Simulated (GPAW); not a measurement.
# TiSe2 (P-3m1) in GPAW: further runs

One crystal, TiSe2, is run at these levels: PBEsol; tasks: band structure.

The COD entry that gives the cell may itself be a prediction, so a difference from it is no test against experiment.

Everything below comes from runs of GPAW 26.7.0. Logs are shortened: lines on timing, memory, paths and dates and some standing lists are left out, and cuts for length are marked. The log counts tension as positive stress, the text compression.

## 1. The crystal as given

The structure is trigonal, space group P-3m1 (No. 164). The conventional cell has a = 3.536 Å, b = 3.536 Å, c = 6.004 Å, α = 90.00°, β = 90.00°, γ = 120.00°. Around Se (site symmetry 3m) lie 3 Ti at 2.55 Å. Around Ti (site symmetry -3m) lie 6 Se at 2.55 Å.

## 2. Band structure, PBEsol

File run.py:

```python
from ase import Atoms
from ase.dft.bandgap import bandgap
from ase.io import write
from ase.units import GPa
from gpaw import GPAW, PW, setup_paths

setup_paths.insert(0, '.')

atoms = Atoms(['Se', 'Se', 'Ti'],
              cell=[[3.536, 0.0, 0.0],
                    [-1.768, 3.0622658278, 0.0],
                    [0.0, 0.0, 6.004]],
              scaled_positions=[[0.6666666667, 0.3333333333, 0.7448],
                                [0.3333333333, 0.6666666667, 0.2552],
                                [0.0, 0.0, 0.0]],
              pbc=True)

calc = GPAW(mode=PW(600),
            xc='PBEsol',
            kpts={'size': (9, 9, 5), 'gamma': True},
            occupations={'name': 'fermi-dirac', 'width': 0.05},
            nbands=24,
            convergence={'density': 1e-05, 'energy': 1e-05},
            maxiter=150,
            txt='gpaw.txt')
atoms.calc = calc
energy = atoms.get_potential_energy()
forces = atoms.get_forces()
stress = atoms.get_stress()
calc.write('gs.gpw')
write('result.traj', atoms)
print(f'Energy: {energy:.6f} eV')
print('Forces (eV/A):')
print(forces.round(4))
print('Stress (GPa):', (stress / GPa).round(3))
print('Fermi level:', round(calc.get_fermi_level(), 4), 'eV')
print(f'Gap: {bandgap(calc)[0]:.4f} eV, direct: {bandgap(calc, direct=True)[0]:.4f} eV')

path = atoms.cell.bandpath('GMKGALHA,LM,KH', npoints=80, eps=1e-4)
bs_calc = calc.fixed_density(kpts=path, symmetry='off', nbands=38,
                             convergence={'bands': 'CBM+6.0', 'eigenstates': 1e-6}, txt='bands.txt')
bs = bs_calc.band_structure()
bs.write('bs.json')
print(f'Gap on the path: {bandgap(bs_calc)[0]:.4f} eV')
```

Potentials or basis: PAW data sets generated in the run's folder for this functional, pw.

The run is started by

```sh
$ gpaw-setup -f PBEsol Se Ti
$ OMP_NUM_THREADS=1 python run.py
```

gpaw.txt:

```text
__  _  _
 | _ |_)|_||  |
 |__||  | ||/\| - 26.7.0

Input parameters:
  mode=PW(ecut=600.0),
  convergence={'density': 1e-05, 'energy': 1e-05},
  kpts=MonkhorstPack(size=(9, 9, 5), gamma=True),
  maxiter=150,
  nbands=24,
  occupations=Occupations(name='fermi-dirac', width=0.05),
  xc=XC(name='PBEsol')

Diagonalizing LCAO Hamiltonian
Converting LCAO to pw mode

            Se

         Se

       Ti

Atoms  # Å, Bohr magnetons
|   | symbol |         x |        y |        z |    initial magnetic moments |
|---|--------|-----------|----------|----------|-----------------------------|
| 0 |     Se |  1.768000 | 1.020755 | 4.471779 | ( 0.0000,  0.0000,  0.0000) |
| 1 |     Se | -0.000000 | 2.041511 | 1.532221 | ( 0.0000,  0.0000,  0.0000) |
| 2 |     Ti |  0.000000 | 0.000000 | 0.000000 | ( 0.0000,  0.0000,  0.0000) |

Unit cell  # Å
| periodic |         x |        y |        z |  lengths |     angles |
|----------|-----------|----------|----------|----------|------------|
|      yes |  3.536000 | 0.000000 | 0.000000 | 3.536000 |  90.000000 |
|      yes | -1.768000 | 3.062266 | 0.000000 | 3.536000 |  90.000000 |
|      yes |  0.000000 | 0.000000 | 6.004000 | 6.004000 | 120.000000 |

Number of symmetries: 12
Symmetry operations  # r_c * U_cc + t_c -> r_c
|    | kind |            matrix            |
|----|------|------------------------------|
|  0 |  σ   |  1, 1, 0,  0,-1, 0,  0, 0, 1 |
|  1 |  S6  |  1, 1, 0, -1, 0, 0,  0, 0,-1 |
|  2 |  E   |  1, 0, 0,  0, 1, 0,  0, 0, 1 |
|  3 |  C2  |  1, 0, 0, -1,-1, 0,  0, 0,-1 |
|  4 |  C2  |  0, 1, 0,  1, 0, 0,  0, 0,-1 |
|  5 |  C3  |  0, 1, 0, -1,-1, 0,  0, 0, 1 |
|  6 |  S6  |  0,-1, 0,  1, 1, 0,  0, 0,-1 |
|  7 |  σ   |  0,-1, 0, -1, 0, 0,  0, 0, 1 |
|  8 |  σ   | -1, 0, 0,  1, 1, 0,  0, 0, 1 |
|  9 |  i   | -1, 0, 0,  0,-1, 0,  0, 0,-1 |
| 10 |  C3  | -1,-1, 0,  1, 0, 0,  0, 0, 1 |
| 11 |  C2  | -1,-1, 0,  0, 1, 0,  0, 0,-1 |

BZ-sampling:
  Number of BZ points: 405
  Number of IBZ points: 50

  Monkhorst-Pack size: [9, 9, 5]
  Monkhorst-Pack shift: [0, 0, 0]

K-points  # in reciprocal-cell coordinates
|     |                                coordinates |     weight |
|-----|--------------------------------------------|------------|
|   0 | (  0.00000000,   0.00000000,   0.00000000) | 0.00246914 |
|   1 | (  0.00000000,   0.00000000,   0.20000000) | 0.00493827 |
|   2 | (  0.00000000,   0.00000000,   0.40000000) | 0.00493827 |
|   3 | (  0.11111111,   0.00000000,  -0.40000000) | 0.01481481 |
|   4 | (  0.11111111,   0.00000000,  -0.20000000) | 0.01481481 |
|   5 | (  0.11111111,   0.00000000,   0.00000000) | 0.01481481 |
|   6 | (  0.11111111,   0.00000000,   0.20000000) | 0.01481481 |
|   7 | (  0.11111111,   0.00000000,   0.40000000) | 0.01481481 |
|   8 | (  0.22222222,  -0.11111111,   0.00000000) | 0.01481481 |
|   9 | (  0.22222222,  -0.11111111,   0.20000000) | 0.02962963 |
| ... |                                            |            |
|  49 | (  0.44444444,   0.44444444,   0.40000000) | 0.02962963 |

Plane wave coefficients: 2193
Cutoff: 600.0 eV

Spin-components: 1 (collinear spins)
Bands:           24
Projectors:      16
Spin-degeneracy: 2
Datatype:        complex128

Parallelization:
  kpt:    1
  domain: 1
  band:   1

Density:
  Valence electrons: 24.0
  Components: 1
  Grid points: [20 20 35]
  Charge: 0.0  # |e|

Potential:
  Grid points: [20 20 35]

species:
  Se:
    name:    Selenium
    Z:       34.0
    valence: 6
    core:    28
    charge:  0.0  # [|e|]
    compensation charges:
      type: gauss
      rc: 0.27  # [Å]
      lmax: 2
    cutoffs:
      filter: 1.77  # [Å]
      core: 2.67  # [Å]
    projectors
    | kind |    occ | energy [eV] | rcut [Å] |
    |------|--------|-------------|----------|
    |   4s |  2.000 |     -17.281 |    0.847 |
    |   4p |  4.000 |      -6.511 |    1.005 |
    |    s |        |       9.930 |    0.847 |
    |    p |        |      20.700 |    1.005 |
    |    d |        |       0.000 |    0.847 |

    Using partial waves for Se as LCAO basis

  Ti:
    name:    Titanium
    Z:       22.0
    valence: 12
    core:    10
    charge:  0.0  # [|e|]
    compensation charges:
      type: gauss
      rc: 0.38  # [Å]
      lmax: 2
    cutoffs:
      filter: 2.23  # [Å]
      core: 1.02  # [Å]
    projectors
    | kind |    occ | energy [eV] | rcut [Å] |
    |------|--------|-------------|----------|
    |   3s |  2.000 |     -62.441 |    1.270 |
    |   4s |  2.000 |      -4.477 |    1.270 |
    |   3p |  6.000 |     -38.776 |    1.058 |
    |   4p |  0.000 |      -1.449 |    1.058 |
    |   3d |  2.000 |      -4.275 |    1.058 |
    |    d |        |      22.937 |    1.058 |

    Using partial waves for Ti as LCAO basis

Reference energy: -155314.410858  # eV

eigensolver:
  PPCG
  Converge bands: occupied
  niter=2

density mixing:
  MSR1-Mixer
  Pratt-step length: 0.05
  Maximum mixing coefficient: 0.75
  Old densities: 10
  SVD Regularization: 0.005
  Good broyden scale: 1.0
  Trust region scale: 1.0
  Backstep threshold: 4.0
  History deletion threshold: 6.0
  Fourier metric: weight=20.0, sigma=0.015

occupation numbers:
  Fermi-Dirac:
    width: 0.0500  # eV

poisson solver:
  ecut: 4800.0  # eV

xc functional:
  name: PBEsol with 2 nearest neighbor stencil

convergence criteria:
- Maximum integral of absolute [dens]ity change: 1e-05 electrons / valence electron
- Maximum [total energy] change in last 3 cyles: 1e-05 eV / valence electron
- Maximum integral of absolute [eigenst]ate change: 4e-08 eV^2 / valence electron
maximum number of iterations: 150

SCF iterations
|iter     | |      energy | eigst |  dens |
|---------|-|-------------|-------|-------|
|iter:   1| |  -18.659125 | -0.09 |       |
|iter:   2| |  -18.535010 | -2.43 | -1.16 |
|iter:   3| |  -18.283123 | -2.03 | -1.22 |
|iter:   4| |  -18.261405 | -2.69 | -1.52 |
|iter:   5| |  -18.267610 | -3.38 | -1.86 |
|iter:   6| |  -18.261021 | -3.86 | -2.03 |
|iter:   7| |  -18.261021 | -5.61 | -3.09 |
|iter:   8| |  -18.261024c| -6.08 | -3.51 |
|iter:   9| |  -18.261024c| -7.56c| -4.36 |
|iter:  10| |  -18.261024c| -8.05c| -5.04c|

Converged in 10 steps
Energy contributions relative to reference atoms: (reference = -155314.410858)

Energy contributions:
  Kinetic:          20.714883
  Coulomb:         -22.317022
  Zero:              0.024389
  External:          0.000000
  Xc:              -16.680104
  Entropy:          -0.006340
  Spinorbit:         0.000000
  ----------------------------
  Free energy:     -18.264194
  Extrapolated:    -18.261024

dipole moment: (-5.656066, -9.796593, -19.207590)  # |e|*Ang

Fermi level: 6.202
Eigenvalues  # (at kpt = [0.000, 0.000, 0.000])
| band index |      eig [eV] | occ [0-2] |
|------------|---------------|-----------|
|          0 |       -51.129 |     2.000 |
|          1 |       -27.471 |     2.000 |
|          2 |       -27.461 |     2.000 |
|          3 |       -27.461 |     2.000 |
|          4 |        -7.745 |     2.000 |
|          5 |        -6.304 |     2.000 |
[... 9 lines left out ...]
|         15 |         9.565 |     0.000 |
|         16 |         9.565 |     0.000 |
|        ... |               |           |
|         23 |        18.541 |     0.000 |

No gap
No difference between direct/indirect transitions

Forces  # eV/Ang
|        x |        y |        z |
|----------|----------|----------|
|  0.00000 |  0.00000 |  0.06116 |  # Se   0
|  0.00000 | -0.00000 | -0.06116 |  # Se   1
| -0.00000 |  0.00000 |  0.00000 |  # Ti   2

Stress tensor  # eV/Ang^3
|        x |         y |         z |
|----------|-----------|-----------|
| 0.017304 | -0.000000 |  0.000000 |
| 0.000000 |  0.017304 | -0.000000 |
| 0.000000 | -0.000000 |  0.008746 |

# Writing to gs.gpw (mode='')
```

bands.txt:

```text
Diagonalizing LCAO Hamiltonian
Converting LCAO to pw mode
convergence criteria:
- Maximum integral of absolute [eigenst]ate change: 1e-06 eV^2 / valence electron
maximum number of iterations: 150

SCF iterations
|iter     | |      energy | eigst |  dens |
|---------|-|-------------|-------|-------|
|iter:   1| |             | +0.51 |       |
[... 85 lines left out ...]
         [0.5       , 0.        , 0.        ],
         [0.33333333, 0.33333333, 0.        ],
         [0.33333333, 0.33333333, 0.08333333],
         [0.33333333, 0.33333333, 0.16666667],
         [0.33333333, 0.33333333, 0.25      ],
         [0.33333333, 0.33333333, 0.33333333],
         [0.33333333, 0.33333333, 0.41666667],
         [0.33333333, 0.33333333, 0.5       ]])),
  maxiter=150,
  nbands=38,
  occupations=Occupations(name='fermi-dirac', width=0.05),
  symmetry=Symmetry(point_group=False, time_reversal=False),
  xc=XC(name='PBEsol')
```

Run time: 2.4 min. Hardware: 1 thread of Intel Xeon at 2.50GHz (Skylake/Cascade Lake), shared host; peak memory 0.38 GiB.

What came out:

| Property | Result |
| --- | --- |
| Free energy | -18.2642 eV |
| Pressure | -2.3 GPa |
| Largest force | 0.061 eV/Å |
| Band gap along the path | none (metal or under the smearing width) |

Forces in eV/Å, atoms in the order of the input:
```
Se   0.000  0.000  0.061
Se   0.000  0.000 -0.061
Ti   0.000  0.000  0.000
```

Levels at the corners of the path, in eV from the Fermi level:
```csv
point,band 9,band 10,band 11,band 12,band 13,band 14,band 15,band 16
Γ,-2.29,0.21,0.47,0.47,0.50,0.50,0.64,3.36
M,-2.75,-2.70,-2.26,-1.37,0.10,1.37,1.75,3.23
K,-3.96,-2.56,-2.56,-2.37,1.10,1.65,1.65,2.61
Γ,-2.29,0.21,0.47,0.47,0.50,0.50,0.64,3.36
A,-2.23,-2.23,0.28,0.28,0.45,0.45,1.23,3.69
L,-2.69,-2.47,-1.19,-0.97,-0.17,1.37,1.72,3.14
H,-3.81,-3.13,-2.05,-2.05,1.11,1.27,1.27,3.45
A,-2.23,-2.23,0.28,0.28,0.45,0.45,1.23,3.69
L,-2.69,-2.47,-1.19,-0.97,-0.17,1.37,1.72,3.14
M,-2.75,-2.70,-2.26,-1.37,0.10,1.37,1.75,3.23
K,-3.96,-2.56,-2.56,-2.37,1.10,1.65,1.65,2.61
H,-3.81,-3.13,-2.05,-2.05,1.11,1.27,1.27,3.45
```

Caveat: this functional lacks dispersion, which binds the layers, so the pressure and a relaxed spacing across them are unreliable.

[end of part 1 of 2]
